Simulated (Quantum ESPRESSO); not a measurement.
# TiSe2 (P1) in Quantum ESPRESSO: convergence with wavefunction cutoff

Aim: find how far wavefunction cutoff must go before the results for TiSe2 settle, at PBE. This setting moves, with any that are tied to it; all else stays.

The COD entry that gives the cell may itself be a prediction, so a difference from it is no test against experiment.

Program: Quantum ESPRESSO 7.5. These are calculated values, not measurements. Logs are shortened: lines on timing, memory, paths and dates and some standing lists are left out, and cuts for length are marked.

### Step 1. The cell of the first run

The typed cell holds 3 atoms: a = 3.536 Å, b = 3.536 Å, c = 6.004 Å, α = 90.00°, β = 90.00°, γ = 120.00°.

The cell isn't the ideal one: atoms moved at random, drawn with an rms of 0.15 Å.

### Step 2. With wavefunction cutoff 18 Ry

pw.in

```
&CONTROL
  calculation = 'scf'
  prefix = 'pwscf'
  outdir = './tmp'
  pseudo_dir = './pseudo'
  tprnfor = .true.
  tstress = .true.
  disk_io = 'nowf'
/
&SYSTEM
  ibrav = 0
  nat = 3
  ntyp = 2
  ecutwfc = 18
  ecutrho = 360
  nbnd = 19
  occupations = 'smearing'
  smearing = 'mp'
  degauss = 0.00367493
/
&ELECTRONS
  conv_thr = 6d-10
  electron_maxstep = 120
  mixing_beta = 0.5
/
ATOMIC_SPECIES
Se    78.9710 se_pbe_v1.uspp.F.UPF
Ti    47.8670 ti_pbe_v1.4.uspp.F.UPF
CELL_PARAMETERS angstrom
   3.5360000000    0.0000000000    0.0000000000
  -1.7680000000    3.0622658278    0.0000000000
   0.0000000000    0.0000000000    6.0040000000
ATOMIC_POSITIONS crystal
Se     0.6867650000    0.3176720000    0.7278990000
Se     0.3272520000    0.6716020000    0.2598420000
Ti    -0.0073390000   -0.0282310000   -0.0095830000
K_POINTS automatic
8 8 4 0 0 0
```

Potentials or basis: GBRV 1.5 PBE.

On the command line:

```
OMP_NUM_THREADS=1 pw.x -in pw.in > pw.out
```

pw.out:

```text
This program is part of the open-source Quantum ESPRESSO suite
     for quantum simulation of materials; please cite
[... 6 lines left out ...]
     --------------------
     sticks:   dense  smooth     PW     G-vecs:    dense   smooth      PW
     Sum        1111     223     73                50619     4465     881

     Using Slab Decomposition

     bravais-lattice index     =            0
     lattice parameter (alat)  =       6.6821  a.u.
     unit-cell volume          =     438.7250 (a.u.)^3
     number of atoms/cell      =            3
     number of atomic types    =            2
     number of electrons       =        24.00
     number of Kohn-Sham states=           19
     kinetic-energy cutoff     =      18.0000  Ry
     charge density cutoff     =     360.0000  Ry
     scf convergence threshold =      6.0E-10
     mixing beta               =       0.5000
     number of iterations used =            8  plain     mixing
     Exchange-correlation=  SLA  PW   PBX  PBC
                           (   1   4   3   4   0   0   0)

     celldm(1)=   6.682072  celldm(2)=   0.000000  celldm(3)=   0.000000
     celldm(4)=   0.000000  celldm(5)=   0.000000  celldm(6)=   0.000000

     crystal axes: (cart. coord. in units of alat)
               a(1) = (   1.000000   0.000000   0.000000 )
               a(2) = (  -0.500000   0.866025   0.000000 )
               a(3) = (   0.000000   0.000000   1.697964 )

     reciprocal axes: (cart. coord. in units 2 pi/alat)
               b(1) = (  1.000000  0.577350 -0.000000 )
               b(2) = (  0.000000  1.154701  0.000000 )
               b(3) = (  0.000000 -0.000000  0.588941 )

     PseudoPot. # 1 for Se read from file:
     se_pbe_v1.uspp.F.UPF
     Pseudo is Ultrasoft + core correction, Zval =  6.0
     Generated by new atomic code, or converted to UPF format
     Using radial grid of  877 points,  6 beta functions with:
                l(1) =   0
                l(2) =   0
                l(3) =   1
                l(4) =   1
                l(5) =   2
                l(6) =   2
     Q(r) pseudized with  8 coefficients,  rinner =    1.300   1.300   1.300
                                                       1.300   1.300

     PseudoPot. # 2 for Ti read from file:
     ti_pbe_v1.4.uspp.F.UPF
     Pseudo is Ultrasoft + core correction, Zval = 12.0
     Generated by new atomic code, or converted to UPF format
     Using radial grid of  851 points,  6 beta functions with:
                l(1) =   0
                l(2) =   0
                l(3) =   1
                l(4) =   1
                l(5) =   2
                l(6) =   2
     Q(r) pseudized with  6 coefficients,  rinner =    1.000   1.000   1.000
                                                       1.000   1.000

     atomic species   valence    mass     pseudopotential
     Se                6.00    78.97100     Se( 1.00)
     Ti               12.00    47.86700     Ti( 1.00)

     No symmetry found

   Cartesian axes

     site n.     atom                  positions (alat units)
         1        Se     tau(   1) = (   0.5279290   0.2751120   1.2359462  )
         2        Se     tau(   2) = (  -0.0085490   0.5816244   0.4412023  )
         3        Ti     tau(   3) = (   0.0067765  -0.0244488  -0.0162716  )

     number of k points=   132  Methfessel-Paxton smearing, width (Ry)=  0.0037

     Number of k-points >= 100: set verbosity='high' to print them.

     Dense  grid:    50619 G-vectors     FFT dimensions: (  45,  45,  72)

     Smooth grid:     4465 G-vectors     FFT dimensions: (  20,  20,  32)

     Check: negative core charge=   -0.000004

     Initial potential from superposition of free atoms

     starting charge      22.9998, renormalised to      24.0000

     negative rho (up, down):  1.436E-03 0.000E+00
     Starting wfcs are   18 randomized atomic wfcs +    1 random wfcs

     Self-consistent Calculation

     iteration #  1     ecut=    18.00 Ry     beta= 0.50
     Davidson diagonalization with overlap
     ethr =  1.00E-02,  avg # of iterations =  4.3

     negative rho (up, down):  1.365E-03 0.000E+00

     total energy              =    -206.40450934 Ry
     estimated scf accuracy    <       0.29852839 Ry

     iteration #  2     ecut=    18.00 Ry     beta= 0.50
     Davidson diagonalization with overlap
     ethr =  1.24E-03,  avg # of iterations =  2.0

     negative rho (up, down):  1.394E-03 0.000E+00

     total energy              =    -206.42960778 Ry
     estimated scf accuracy    <       0.14831374 Ry

     iteration #  3     ecut=    18.00 Ry     beta= 0.50
     Davidson diagonalization with overlap
     ethr =  6.18E-04,  avg # of iterations =  2.0

     negative rho (up, down):  1.154E-03 0.000E+00

     total energy              =    -206.42657999 Ry
     estimated scf accuracy    <       0.54588481 Ry

     iteration #  4     ecut=    18.00 Ry     beta= 0.50
     Davidson diagonalization with overlap
     ethr =  6.18E-04,  avg # of iterations =  1.1

     negative rho (up, down):  1.015E-03 0.000E+00

     total energy              =    -206.48079641 Ry
     estimated scf accuracy    <       0.00447550 Ry

     iteration #  5     ecut=    18.00 Ry     beta= 0.50
     Davidson diagonalization with overlap
     ethr =  1.86E-05,  avg # of iterations =  3.3

     negative rho (up, down):  9.763E-04 0.000E+00

     total energy              =    -206.48149381 Ry
     estimated scf accuracy    <       0.00018562 Ry

     iteration #  6     ecut=    18.00 Ry     beta= 0.50
     Davidson diagonalization with overlap
     ethr =  7.73E-07,  avg # of iterations =  4.3

     negative rho (up, down):  9.689E-04 0.000E+00

     total energy              =    -206.48155458 Ry
     estimated scf accuracy    <       0.00004542 Ry

     iteration #  7     ecut=    18.00 Ry     beta= 0.50
     Davidson diagonalization with overlap
     ethr =  1.89E-07,  avg # of iterations =  1.1

     negative rho (up, down):  9.657E-04 0.000E+00

     total energy              =    -206.48155802 Ry
     estimated scf accuracy    <       0.00001369 Ry

     iteration #  8     ecut=    18.00 Ry     beta= 0.50
     Davidson diagonalization with overlap
     ethr =  5.70E-08,  avg # of iterations =  1.1

     negative rho (up, down):  9.655E-04 0.000E+00

     total energy              =    -206.48155913 Ry
     estimated scf accuracy    <       0.00000041 Ry

     iteration #  9     ecut=    18.00 Ry     beta= 0.50
     Davidson diagonalization with overlap
     ethr =  1.69E-09,  avg # of iterations =  2.3

     negative rho (up, down):  9.656E-04 0.000E+00

     total energy              =    -206.48155924 Ry
     estimated scf accuracy    <       0.00000022 Ry

     iteration # 10     ecut=    18.00 Ry     beta= 0.50
     Davidson diagonalization with overlap
     ethr =  9.12E-10,  avg # of iterations =  1.0

     negative rho (up, down):  9.657E-04 0.000E+00

     End of self-consistent calculation

     Number of k-points >= 100: set verbosity='high' to print the bands.

     the Fermi energy is     7.9948 ev

!    total energy              =    -206.48155927 Ry
     estimated scf accuracy    <          2.7E-10 Ry
     smearing contrib. (-TS)   =      -0.00001240 Ry
     internal energy E=F+TS    =    -206.48154687 Ry

     The total energy is F=E-TS. E is the sum of the following terms:
     one-electron contribution =     -73.35875436 Ry
     hartree contribution      =      44.69252617 Ry
     xc contribution           =     -77.30402421 Ry
     ewald contribution        =    -100.51129447 Ry

     convergence has been achieved in  10 iterations

     negative rho (up, down):  9.657E-04 0.000E+00

     Forces acting on atoms (cartesian axes, Ry/au):

     atom    1 type  1   force =    -0.01121394    0.00204459    0.01659468
     atom    2 type  1   force =     0.00986584   -0.00730461   -0.02454582
     atom    3 type  2   force =     0.00134810    0.00526002    0.00795113

     Total force =     0.035372     Total SCF correction =     0.000022

     Computing stress (Cartesian axis) and pressure

     negative rho (up, down):  9.657E-04 0.000E+00
          total   stress  (Ry/bohr**3)                   (kbar)     P=     -365.51
  -0.00242876  -0.00002555   0.00013974         -357.28       -3.76       20.56
  -0.00002555  -0.00244278  -0.00006039           -3.76     -359.35       -8.88
   0.00013974  -0.00006039  -0.00258251           20.56       -8.88     -379.90

=------------------------------------------------------------------------------=
   JOB DONE.
=------------------------------------------------------------------------------=
```

Wall time 23 s (1 thread of Arm Neoverse V2, shared host); peak memory 0.22 GiB.

What came out:

```
Free energy            : -2809.3247 eV
Pressure               : -36.6 GPa
Largest force          : 0.706 eV/Å
Band gap on the k mesh : none (metal or under the smearing width)
```

### Step 3. With wavefunction cutoff 22 Ry

pw.in, as its differences from that of step 2:

```diff
@@ -13,3 +13,3 @@
   ntyp = 2
-  ecutwfc = 18
+  ecutwfc = 22
   ecutrho = 360
```

Potentials or basis: GBRV 1.5 PBE.

On the command line:

```
OMP_NUM_THREADS=1 pw.x -in pw.in > pw.out
```

It took 31 s on 1 thread of Arm Neoverse V2, shared host; peak memory 0.23 GiB.

Results:

```
Free energy            : -2811.7090 eV
Pressure               : -9.7 GPa
Largest force          : 0.749 eV/Å
Band gap on the k mesh : none (metal or under the smearing width)
```

### Step 4. With wavefunction cutoff 27 Ry

pw.in, as its differences from that of step 3:

```diff
@@ -13,3 +13,3 @@
   ntyp = 2
-  ecutwfc = 22
+  ecutwfc = 27
   ecutrho = 360
```

On the command line:

```
OMP_NUM_THREADS=1 pw.x -in pw.in > pw.out
```

It took 51 s on 1 thread of Arm Neoverse V2, shared host; peak memory 0.24 GiB.

Results:

```
Free energy            : -2812.1885 eV
Pressure               : -2.3 GPa
Largest force          : 0.762 eV/Å
Band gap on the k mesh : none (metal or under the smearing width)
```

### Step 5. With wavefunction cutoff 31 Ry

pw.in, as its differences from that of step 4:

```diff
@@ -13,3 +13,3 @@
   ntyp = 2
-  ecutwfc = 27
+  ecutwfc = 31
   ecutrho = 360
```

On the command line:

```
OMP_NUM_THREADS=1 pw.x -in pw.in > pw.out
```

It took 60 s on 1 thread of Arm Neoverse V2, shared host; peak memory 0.25 GiB.

What came out:

```yaml
Free_energy: -2812.2320 eV
Pressure: -1.4 GPa
Largest_force: 0.763 eV/Å
Band_gap_on_the_k_mesh: none (metal or under the smearing width)
```

### Step 6. With wavefunction cutoff 36 Ry

pw.in, as its differences from that of step 5:

```diff
@@ -13,3 +13,3 @@
   ntyp = 2
-  ecutwfc = 31
+  ecutwfc = 36
   ecutrho = 360
```

Potentials or basis: GBRV 1.5 PBE.

On the command line:

```
OMP_NUM_THREADS=1 pw.x -in pw.in > pw.out
```

Run time: 70 s. Hardware: 1 thread of Arm Neoverse V2, shared host; peak memory 0.26 GiB.

Results (log left out):

* Free energy: -2812.2422 eV
* Pressure: -1.3 GPa
* Largest force: 0.764 eV/Å
* Band gap on the k mesh: none (metal or under the smearing width)

### Step 7. With wavefunction cutoff 40 Ry

pw.in, as its differences from that of step 6:

```diff
@@ -13,3 +13,3 @@
   ntyp = 2
-  ecutwfc = 36
+  ecutwfc = 40
   ecutrho = 360
```

On the command line:

```
OMP_NUM_THREADS=1 pw.x -in pw.in > pw.out
```

It took 93 s on 1 thread of Arm Neoverse V2, shared host; peak memory 0.27 GiB.

It converged, with:

- Free energy: -2812.2457 eV
- Pressure: -1.3 GPa
- Largest force: 0.765 eV/Å
- Band gap on the k mesh: none (metal or under the smearing width)

### Step 8. With wavefunction cutoff 45 Ry

pw.in, as its differences from that of step 7:

```diff
@@ -13,3 +13,3 @@
   ntyp = 2
-  ecutwfc = 40
+  ecutwfc = 45
   ecutrho = 360
```

On the command line:

```
OMP_NUM_THREADS=1 pw.x -in pw.in > pw.out
```

Run time: 1.8 min. Hardware: 1 thread of Arm Neoverse V2, shared host; peak memory 0.29 GiB.

The run converged. Its results:

| Property | Result |
| --- | --- |
| Free energy | -2812.2474 eV |
| Pressure | -1.3 GPa |
| Largest force | 0.765 eV/Å |
| Band gap on the k mesh | none (metal or under the smearing width) |

### Step 9. With wavefunction cutoff 54 Ry

pw.in, as its differences from that of step 8:

```diff
@@ -13,4 +13,4 @@
   ntyp = 2
-  ecutwfc = 45
-  ecutrho = 360
+  ecutwfc = 54
+  ecutrho = 432
   nbnd = 19
```

Potentials or basis: GBRV 1.5 PBE.

On the command line:

```
OMP_NUM_THREADS=1 pw.x -in pw.in > pw.out
```

Wall time 2.1 min (1 thread of Arm Neoverse V2, shared host); peak memory 0.37 GiB.

The run converged. Its results:

- Free energy: -2812.2481 eV
- Pressure: -1.3 GPa
- Largest force: 0.765 eV/Å
- Band gap on the k mesh: none (metal or under the smearing width)

### Step 10. With wavefunction cutoff 68 Ry

pw.in, as its differences from that of step 9:

```diff
@@ -13,4 +13,4 @@
   ntyp = 2
-  ecutwfc = 54
-  ecutrho = 432
+  ecutwfc = 68
+  ecutrho = 544
   nbnd = 19
```

On the command line:

```
OMP_NUM_THREADS=1 pw.x -in pw.in > pw.out
```

It took 3.3 min on 1 thread of Arm Neoverse V2, shared host; peak memory 0.51 GiB.

It converged, with:

- Free energy: -2812.2512 eV
- Pressure: -1.3 GPa
- Largest force: 0.765 eV/Å
- Band gap on the k mesh: none (metal or under the smearing width)

### Step 11. The series at a glance

```csv
wavefunction cutoff,"energy less the tightest run, at zero smearing (meV/atom)",pressure (GPa),largest force (eV/Å),SCF cycles,CPU time (s),peak memory (GiB)
18 Ry,975.48,-36.55,0.706,10,23,0.22
22 Ry,180.75,-9.67,0.749,12,31,0.23
27 Ry,20.92,-2.29,0.762,12,51,0.24
31 Ry,6.41,-1.43,0.763,12,60,0.25
36 Ry,3.01,-1.32,0.764,13,70,0.26
40 Ry,1.82,-1.29,0.765,13,93,0.27
45 Ry,1.28,-1.27,0.765,14,110,0.29
54 Ry,1.05,-1.27,0.765,14,120,0.37
68 Ry,0.00,-1.29,0.765,14,200,0.51
```

Against the tightest run, the pressure stays within 0.1 GPa from 36 Ry on; the largest force stays within 0.005 eV/Å from 27 Ry on. Not settled before the last step: the energy (to 1 meV/atom). The tightest run that finished is the yardstick and may itself not be fully converged.
